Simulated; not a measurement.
# TiNCl as a host for K

Level of theory: DFT PBE+D3(BJ), scalar-relativistic, plane waves, PAW.

Plane waves to 420 eV, a k mesh through Γ of 8×6×4 on the computed 6-atom cell and Gaussian smearing (0.02 eV); no spin polarisation for the host; each changed cell takes a mesh and smearing chosen by its own gap and starts from the host's moments or customary ones, or runs without spin. Cells and atoms are relaxed to the nearest stationary point that keeps the symmetry of their start (forces under 0.02 to 0.04 eV/Å, stress under 0.1 to 0.2 GPa); energies are at zero smearing, without zero-point or thermal terms.

Relaxed host (gap on the mesh 0.60 eV):

```
CELL_PARAMETERS angstrom
3.24907 0.00000 0.00000
0.00000 3.92876 0.00000
0.00000 0.00000 7.77540
ATOMIC_POSITIONS crystal
Ti 0.00000 0.50000 0.09903
Ti 0.50000 0.00000 0.90097
N 0.50000 0.50000 0.95036
N 0.00000 0.00000 0.04964
Cl 0.50000 0.50000 0.33444
Cl 0.00000 0.00000 0.66556
```

Cases: (1) 2 K in a 1×1×1 repeat of the cell, at (0.000 0.000 0.367), (0.500 0.500 0.633) in fractions of that repeat, 2.32 Å from the nearest atom of the relaxed host.

Problem. Give the energy per K taken from K metal (negative: uptake is favourable), the mean voltage, the swelling and the final surroundings.

Solution.
| case | formula | energy per K (eV) | mean voltage (V) | ΔV (%) | principal strains (%) | nearest host atoms of the first K | gap (eV) |
| --- | --- | --- | --- | --- | --- | --- | --- |
| 1 | KTiNCl | -0.98 | 0.98 | +50.2 | +23.5 +14.2 +6.5 | 6 (ClN) from 2.82 Å | 0 |

Each ion keeps what symmetry its start has, so a lower place off a symmetric site can be missed, above all for H.

Voltages count 1 electron per K and hold for the ions inside the host, not for its break-up into other phases.

Relaxed structure of case 1:

```
CELL_PARAMETERS angstrom
3.70971 0.00000 0.00000
0.00000 4.18403 0.00000
0.00000 0.00000 9.60470
ATOMIC_POSITIONS crystal
Ti 0.00000 0.50000 0.02485
Ti 0.50000 0.00000 0.97515
N 0.50000 0.50000 0.94246
N 0.00000 0.00000 0.05754
Cl 0.50000 0.50000 0.31089
Cl 0.00000 0.00000 0.68911
K 0.00000 0.00000 0.35215
K 0.50000 0.50000 0.64785
```

In KTiNCl a bond of the host changes by more than 0.6 Å or the volume by a third: the framework has rearranged or swollen or shrunk strongly, and the figure may no longer describe a topotactic step.

Cost: 2 runs of about 2.2 core-minutes in all, on Intel Xeon Platinum 8488C (Sapphire Rapids) (shared hosts).